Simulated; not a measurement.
**Al2ZnS4 — quadrupolar parameters**

The cell is a Materials Project structure (computed, not necessarily an observed phase).

Space group Fd-3m:1 (No. 227); a = 10.0086 Å.

| site | Wyckoff | site symmetry | x | y | z |
| --- | --- | --- | --- | --- | --- |
| Al | 16c | .-3m | 0.3750 | 0.3750 | 0.1250 |
| Zn | 8b | -43m | 0.2500 | 0.2500 | 0.7500 |
| S | 32e | .3m | 0.3844 | 0.6156 | 0.1156 |

One atom of each set is listed; the run and its k-mesh use a cell of 14 atoms with edges of 7.08, 7.08, 7.08 Å.

All values are calculated (DFT, r2SCAN, plane waves and PAW, scalar-relativistic, 500 eV cutoff, Γ-centred 5×5×5 k-points, Fermi–Dirac smearing 0.02 eV), not measured.

C_Q = eQV_zz/h, which is 24.18 MHz for Q = 1 b and V_zz = 10²¹ V/m²; η = (V_xx − V_yy)/V_zz. ν_Q = 3|C_Q|/[2I(2I − 1)].

27Al: I = 5/2, Q = 146.6 mb; 67Zn: I = 5/2, Q = 122.0 mb; ³³S: I = 3/2, Q = -69.40 mb. Q values from Pyykkö, Mol. Phys. 116, 1328 (2018).

Q: Which values are expected at the nuclei?

A: 

| site | atoms | first shell | C_Q (MHz) | η | ν_Q (MHz) |
| --- | --- | --- | --- | --- | --- |
| Al | 4 | 6 S at 2.41 Å | -0.641 | 0.00 | 0.096 |
| Zn | 2 | 4 S at 2.33 Å | 0 | – | 0 |
| S | 8 | 1 Zn at 2.33 Å, 3 Al at 2.41 Å | -4.80 | 0.00 | 2.40 |

An axis of threefold or higher order runs through Al and S, so V_zz lies along it and η is zero. Zn sits on a cubic site, where every gradient vanishes.

With these PAW files V_zz is typically within 2 to 3 % of all-electron values, but misses above 10 % occur on Al.

Cost: the run behind this (14 atoms in its input) took 12 s of wall time on one thread of AMD EPYC 9R45 (Zen 5). The command was `dft run input.yaml --threads 1 --pin off --max-ram 2560MiB --backend cpu --events-out ev --progress --plain --runs-dir out`. The host was shared, so the time is rough. The program was a development build.
